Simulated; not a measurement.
# CrAgS2: the cost of one run

Method: DFT, PBE, plane waves, PAW.

The COD entry's cell or inner coordinates are ideal or old and differ from later refinements, so a difference from it is no clean test against experiment.

## Step 1: The starting structure

The structure is trigonal, space group R3m (No. 160). The conventional cell has a = 3.497 Å, b = 3.497 Å, c = 20.481 Å, α = 90.00°, β = 90.00°, γ = 120.00°. Around Cr (site symmetry 3m) lie 6 S at 2.39 to 2.45 Å. Around Ag (site symmetry 3m) lie 4 S at 2.36 to 2.71 Å. S (site symmetry 3m) has 1 Ag at 2.36 Å and 3 Cr at 2.39 Å as nearest neighbours. Around S (site symmetry 3m) lie 3 Cr at 2.45 Å and 3 Ag at 2.71 Å.

As a file:

```
CELL_PARAMETERS angstrom
3.49740 2.01922 13.65400
-1.74870 1.00961 6.82700
0.00000 -2.01922 6.82700
ATOMIC_POSITIONS crystal
Cr 0.00000 0.00000 0.00000
Ag 0.07800 0.15600 0.15600
S 0.13565 0.27130 0.27130
S 0.36705 0.73410 0.73410
Cr 0.50000 0.00000 0.00000
Ag 0.57800 0.15600 0.15600
S 0.63565 0.27130 0.27130
S 0.86705 0.73410 0.73410
```

## Step 2: Start: parallel

File input.yaml:

```yaml
crystal:
  lattice:
    - [3.4974, 2.01922483, 13.654]
    - [-1.7487, 1.00961242, 6.827]
    - [0.0, -2.01922483, 6.827]
  atoms:
    - { symbol: Cr, position: [0.0, 0.0, 0.0], spin: 3.0 }
    - { symbol: Ag, position: [0.078, 0.156, 0.156] }
    - { symbol: S, position: [0.13565, 0.2713, 0.2713] }
    - { symbol: S, position: [0.36705, 0.7341, 0.7341] }
    - { symbol: Cr, position: [0.5, 0.0, 0.0], spin: 3.0 }
    - { symbol: Ag, position: [0.578, 0.156, 0.156] }
    - { symbol: S, position: [0.63565, 0.2713, 0.2713] }
    - { symbol: S, position: [0.86705, 0.7341, 0.7341] }
  symmetry: { tolerance: 0.0003 }
hamiltonian:
  xc: pbe
  pseudopotentials: { kind: paw }
basis:
  ecutwfc: 420
magnetization:
  spin_polarized: true
scf:
  occupations: { method: fermi_dirac, width: 0.05 }
kpoints:
  mp_grid: { grid: [4, 7, 7], shift: [0, 0, 0] }
output:
  forces: true
  stress: true
  eigenvalues: true
```

On the command line:

```sh
dft run input.yaml --threads 2 --pin off --max-ram 5120MiB --backend cpu --events-out ev --progress --plain --runs-dir out
```

What time and memory should one allow on 2 threads of Intel Xeon 6975P-C (Granite Rapids), shared host?

About 37 s, with a peak of 0.95 GiB.
